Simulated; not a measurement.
**Zr3N4: structures and electrostatics**

All numbers below come from DFT PBE, scalar-relativistic, plane waves, PAW. Settings: cutoff 420 eV, Γ-centred meshes no coarser than 0.19 Å⁻¹ for metals and 0.3 Å⁻¹ for insulators (2π included), Gaussian smearing.

These are static lattice energies at zero pressure. Larger cells and other orderings weren't all tried, so the list isn't exhaustive.   Against the elements the lowest lies at -1.53 eV/atom.

3 of the 4 relaxed structures, chosen for unlike contacts. Contacts of a pair count up to 1.25 times its shortest distance.

```csv
cell,type or group,contacts,shortest Zr–N (Å),V (Å³/atom),gap on mesh (eV)
A,Fd-3m,Zr: 13.3 Zr + 5.3 N; N: 4 Zr,2.11,13.73,0.61
B,Pnma,Zr: 10.7 Zr + 6 N; N: 4.5 Zr,2.09,12.52,1.08
C,R-3m,Zr: 12 Zr + 4.7 N; N: 3.5 Zr,2.06,12.41,1.06
```

Ewald sums with the formal charges Zr +4, N -3 on these cells give, over the lowest: A 0.00, B 0.21, C 0.30 eV/atom.

Task: Does density functional theory give the same order, and if not, why?

Result: It gives B (Pnma) 0, A (Fd-3m) 37, C (R-3m) 48 meV/atom. Electrostatics alone would pick A (Fd-3m); the model leaves out short-range repulsion and covalency, which must decide here.

Cost: 9 of the runs behind this (inputs of 2 to 28 atoms) needed 4 s to 2.2 min of wall time each (median 56 s), on 1 to 4 threads of various AMD EPYC, Arm Neoverse and Intel Xeon processors (where recorded). Some hosts were shared, and the program was a development build.
